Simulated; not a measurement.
# Mn: relaxation of the atoms with PBE

Aim: the relaxation of the atoms of Mn with PBE.

Program: an electronic-structure code. These are calculated values, not measurements. Logs are shortened: lines on timing, memory, paths and dates and some standing lists are left out, and cuts for length are marked.

## (1) The cell of the first run

The cell holds a slab with vacuum, 6 atoms: a = 2.732 Å, b = 2.732 Å, c = 24.657 Å, α = 90.00°, β = 90.00°, γ = 90.00°.

The slab is cut from a database's or a generator's crystal, which needn't be the stable form of the element.

## (2) Relaxation of the atoms, PBE, collinear spin, ferromagnetic start (the (1 0 0) slab of Mn, cut from the database cell, not relaxed)

Input file input.yaml:

```yaml
crystal:
  lattice:
    - [2.7315534957, 0.0, 0.0]
    - [0.0, 2.7315534957, 0.0]
    - [0.0, 0.0, 24.6575]
  atoms:
    - { symbol: Mn, position: [0.5, 0.5, 0.3041670891], spin: 4.0 }
    - { symbol: Mn, position: [0.0, 0.0, 0.3825002535], spin: 4.0 }
    - { symbol: Mn, position: [0.5, 0.5, 0.4608334178], spin: 4.0 }
    - { symbol: Mn, position: [0.0, 0.0, 0.5391665822], spin: 4.0 }
    - { symbol: Mn, position: [0.5, 0.5, 0.6174997465], spin: 4.0 }
    - { symbol: Mn, position: [0.0, 0.0, 0.6958329109], spin: 4.0 }
kpoints:
  mp_grid: { grid: [10, 10, 1] }
scf:
  occupations: { method: fermi_dirac, width: 0.05 }
hamiltonian:
  xc: pbe
  pseudopotentials: { kind: all_electron, lapw: { basis_error: 0.002 } }
magnetization:
  spin_polarized: true
output:
  forces: true
  stress: true
relax:
  f_tol: 0.005
  max_steps: 60
```

Potentials or basis: all-electron LAPW, scalar-relativistic.

The run is started by

```sh
$ dft run input.yaml --threads 8 --pin off --max-ram 30720MiB --backend cpu --events-out ev --progress --plain --runs-dir out
```

What it wrote:

```text
Warning: RAYON_NUM_THREADS=8 ignored (pool sized by the plan → 8); use --threads N
The last accepted step is kept in <dir> (removed where the run ends without a failure and the disk answers)
LAPW: plane waves up to 7.957 Å⁻¹, error target 2.0e-3 eV per atom; small_component_spin mean_spin; Mn in spheres of 1.325 Å, 15 of its electrons in bands, Dirac shells [] (how accurate: hamiltonian.pseudopotentials.lapw.basis_error, Limitations)
Engine: dft, x86_64-unknown-linux-gnu
Pseudopotentials: kind: all_electron
Pseudopotential: Mn, LAPW, valence charge 15, lapw/all_electron/scalar/gaussian/Mn, Koelling and Harmon's equation, gaussian nucleus
Functional definition: PBE
  parameter kappa = 0.804
  parameter beta = 0.06672455060314922
  exchange = pbe_x(kappa = kappa, mu = beta*pi^2/3)
  correlation = pbe_c(beta = beta)
Crystal: 6 atoms, lattice volume = 183.979 Å³
Basis set: ecut = 241.2254753453812 eV, 1571 PW (Γ), exchange–correlation at level 2
Bands: 69, of which v1, the nominal top of the filled ones, is band 45 counted from 1 (44 counted from 0)
Symmetry: 16 space group operations
Space group: P4/nmm (ITA 129), of the structure as read, at distance tolerance 5.7e-5 Å
Magnetic group: BNS 129.411 (UNI 1071), of the structure as read, at distance tolerance 5.7e-5 Å
k-points: 21 of 100
Non-local potential: Mn, projectors of the file, none
Initial density: superposition of atomic densities (neutral atoms: chi_scale 0, normalization atom)
Starting moments: Σ|m| = 24 μB on 6 of 6 sites
Initial wavefunctions: plane waves of lowest kinetic energy (no species holds an atomic orbital)
Functional: x = pbe(κ = 0.804, μ = 0.2195149727645171), c = pbe(β = 0.06672455060314922)
iter 1 solved again at ethr=2.72e-2 eV; its pass at ethr=1.00e-1 eV (dr2=2.44e1 eV) is discarded
[... 297 lines left out ...]
  E_closure    = 0.000000  (closes the sum)
  E_atoms      = -189112.417922  (free atoms, spherical and without spin; not in F)
  Σ components = -189165.944505   (vs F -189165.944505, Δ=0.00e0)
  Basis errors (estimates in eV, not in F): energy 7.6e-4 per atom: plane waves 6.7e-4 (3.9e-4 summed), levels above the bands 3.1e-84, relativity 2.4e-8, radial functions 9.6e-5, core shells 2.8e-7; eigenvalues (radial functions only) 1.8e-7; not estimated: angular momenta, meshes, grids; target (lapw.basis_error) 2.0e-3; muffin-tin radii Mn 1.134 Å
--- Forces (eV/Å), atoms counted from 1 ---
  atom   1  Mn     0.00000000     0.00000000     0.00265197
  atom   2  Mn     0.00000000     0.00000000    -0.00234667
  atom   3  Mn     0.00000000     0.00000000    -0.00231771
  atom   4  Mn     0.00000000     0.00000000     0.00231771
  atom   5  Mn     0.00000000     0.00000000     0.00234667
  atom   6  Mn     0.00000000     0.00000000    -0.00265197
  max |Σ_I F_I| component: 3.31e-24 eV/Å
--- Stress (GPa, compression-positive) ---
        0.995491       0.000000       0.000000
        0.000000       0.995491       0.000000
        0.000000       0.000000      -0.001674
  P = ⅓ Tr σ = 0.6631 GPa (6.631 kbar)
--- Band table (eV; the first three rows and the last of 42) ---
  k-point 0 ↑: bands = ["-75.7315", "-75.7315", "-74.6083", "-74.6076", "-73.2795", "-73.1992", "-44.5751", "-44.5751", "-44.3635", "-44.3635", "-44.3635", "-44.3635", "-43.3502", "-43.3459", "-43.3012", "-43.3012", "-43.2984", "-43.2984", "-42.0652", "-42.0652", "-41.9961", "-41.9252", "-41.9252", "-41.7512", "-2.8862", "-1.9235", "-0.5280", "0.4220", "0.7624", "0.8746", "1.0964", "1.1311", "1.9638", "2.3630", "3.1517", "3.1839", "3.1839", "3.1920", "3.1920", "3.2032", "3.9099", "3.9348", "4.1894", "4.1966", "4.1966", "4.3758", "4.3758", "4.5980", "4.7803", "5.3857", "5.4246", "5.4246", "5.5306", "5.5934", "6.3794", "6.7891", "6.7891", "6.7894", "7.0558", "8.0454", "8.4290", "9.1191", "9.4670", "10.9945", "11.0789", "12.7857", "13.9973", "16.0538", "17.2040"]
  k-point 1 ↑: bands = ["-75.7300", "-75.7300", "-74.6063", "-74.6057", "-73.2767", "-73.2002", "-44.5739", "-44.5739", "-44.3785", "-44.3785", "-44.3620", "-44.3620", "-43.3516", "-43.3460", "-43.3163", "-43.3153", "-43.2980", "-43.2955", "-42.0801", "-42.0627", "-42.0083", "-41.9294", "-41.9203", "-41.7488", "-2.6611", "-1.7162", "-0.3603", "0.5620", "0.8692", "0.9763", "1.1856", "1.2382", "2.0188", "2.3815", "2.9111", "2.9356", "3.1611", "3.1850", "3.4264", "3.4372", "3.7206", "3.7731", "3.9919", "4.2672", "4.2693", "4.2986", "4.3043", "4.5841", "4.6089", "5.2666", "5.4690", "5.6051", "5.7915", "5.8497", "6.2571", "6.3344", "6.9362", "6.9641", "6.9981", "8.2201", "8.6409", "9.3578", "9.6831", "11.2186", "11.3902", "13.0797", "14.1971", "15.8101", "16.2793"]
  k-point 2 ↑: bands = ["-75.7260", "-75.7260", "-74.6009", "-74.6005", "-73.2686", "-73.2035", "-44.5708", "-44.5708", "-44.4175", "-44.4175", "-44.3581", "-44.3581", "-43.3585", "-43.3566", "-43.3546", "-43.3473", "-43.2897", "-43.2880", "-42.1159", "-42.0553", "-42.0481", "-41.9414", "-41.8992", "-41.7462", "-2.0154", "-1.1395", "0.0462", "0.8473", "1.0455", "1.2764", "1.4488", "1.5158", "2.2775", "2.4585", "2.6966", "2.7711", "3.0937", "3.1023", "3.4283", "3.4537", "3.5444", "3.7191", "4.0452", "4.1044", "4.1100", "4.1207", "4.1636", "4.4699", "4.4982", "5.4924", "5.5540", "5.8011", "5.8053", "6.0304", "6.1865", "6.2687", "6.9535", "7.0521", "7.1743", "8.7018", "9.2479", "9.9926", "10.2820", "11.8485", "12.0302", "13.2457", "13.6565", "14.5463", "14.7980"]
  k-point 20 ↓: bands = ["-74.9056", "-74.9056", "-73.4747", "-73.4747", "-71.8407", "-71.8407", "-43.8779", "-43.8779", "-43.6817", "-43.6817", "-43.6632", "-43.6632", "-42.3339", "-42.3339", "-42.2769", "-42.2769", "-42.2718", "-42.2718", "-40.7591", "-40.7591", "-40.7591", "-40.7591", "-40.6555", "-40.6555", "0.6022", "0.6022", "1.7068", "1.7068", "1.7828", "1.7828", "2.4054", "2.4054", "3.1424", "3.1424", "3.2931", "3.2931", "3.9081", "3.9081", "5.1979", "5.1979", "5.2794", "5.2794", "5.3752", "5.3752", "6.5671", "6.5671", "6.8762", "6.8762", "6.9600", "6.9600", "7.4136", "7.4136", "8.0895", "8.0895", "8.3124", "8.3124", "9.9527", "9.9527", "12.4987", "12.4987", "14.3584", "14.3584", "14.4749", "14.4749", "15.1877", "15.1877", "15.2320", "15.2320", "15.6006"]
--- Relaxed structure (10 steps of the walk, 10 accepted, 0 SCFs on fresh bases) ---
  F+E_penalty+E_count = -189165.94450468 eV   max|allowed force component| = 2.652e-3 eV/Å
  atoms:
    - { symbol: Mn, position: [0.5, 0.5, 0.34483038777634467] }
    - { symbol: Mn, position: [2.873517807447965e-35, -6.426397652439537e-37, 0.41246459639729743] }
    - { symbol: Mn, position: [0.5, 0.5, 0.4667668385196052] }
    - { symbol: Mn, position: [-1.5331548685105752e-35, 4.590284037456814e-37, 0.5332331614803947] }
    - { symbol: Mn, position: [0.5, 0.5, 0.5875354036027025] }
    - { symbol: Mn, position: [-7.619871502178308e-36, 2.111530657230134e-36, 0.6551696122236553] }
```

It took 12 min on 8 threads of Intel Xeon at 2.50GHz (Skylake/Cascade Lake), shared host; peak memory 1.6 GiB.

Results:

```
Free energy               : -189165.9445 eV
Energy gained by relaxing : 340.6 meV/atom
Ionic steps               : 10
Band gap on the k mesh    : none (metal or under the smearing width)
Net moment                : 6.62 μB per cell
Absolute moment           : 13.05 μB per cell
Site moments              : Mn +3.50, +0.96, -1.51 μB
```

Forces in eV/Å, atoms in the order of the input:
```
Mn   0.000  0.000  0.003
Mn   0.000  0.000 -0.002
Mn   0.000  0.000 -0.002
Mn   0.000  0.000  0.002
Mn   0.000  0.000  0.002
Mn   0.000  0.000 -0.003
```

Stress tensor (GPa, compression positive):
```
1.00 0.00 0.00
0.00 1.00 0.00
0.00 0.00 0.00
```

Step by step:
| step | energy change (eV) | largest force (eV/Å) |
| --- | --- | --- |
| 1 | 0.0000 | 0.5920 |
| 2 | -1.1910 | 0.7558 |
| 3 | -1.3983 | 0.6815 |
| 4 | -1.6439 | 0.7778 |
| 5 | -1.9014 | 0.3887 |
| 6 | -2.0304 | 0.2950 |
| 7 | -2.0397 | 0.2092 |
| 8 | -2.0432 | 0.0362 |
| 9 | -2.0437 | 0.0026 |
| 10 | -2.0437 | 0.0027 |

Final structure:
```xyz
6
Lattice="2.7316 0.0000 0.0000 0.0000 2.7316 0.0000 0.0000 0.0000 24.6575" Properties=species:S:1:pos:R:3 pbc="T T T"
Mn    1.3658    1.3658    8.5027
Mn    0.0000    0.0000   10.1703
Mn    1.3658    1.3658   11.5093
Mn    0.0000    0.0000   13.1482
Mn    1.3658    1.3658   14.4872
Mn    0.0000    0.0000   16.1548
```

Levels at points of the mesh, in eV from the Fermi level:
Spin up:
```
             k point  band 47  band 48  band 49  band 50  band 51  band 52
  (0.00, 0.00, 0.00)    -0.81    -0.59    -0.41     0.20     0.24     0.24
 (0.00, -0.50, 0.00)    -0.26    -0.26     0.22     0.22     0.64     0.64
(-0.50, -0.50, 0.00)     0.52     0.52     0.55     0.55     1.75     1.75
```
Spin down:
| k point | band 40 | band 41 | band 42 | band 43 | band 44 | band 45 |
| --- | --- | --- | --- | --- | --- | --- |
| (0.00, 0.00, 0.00) | -0.65 | -0.19 | 0.04 | 0.04 | 0.19 | 0.35 |
| (0.00, -0.50, 0.00) | -0.46 | 0.11 | 0.11 | 0.42 | 0.42 | 0.51 |
| (-0.50, -0.50, 0.00) | 0.01 | 0.09 | 0.09 | 0.19 | 0.19 | 1.38 |

Caveat: the magnetic or orbital state may not be the lowest; the starting moments weren't kept.
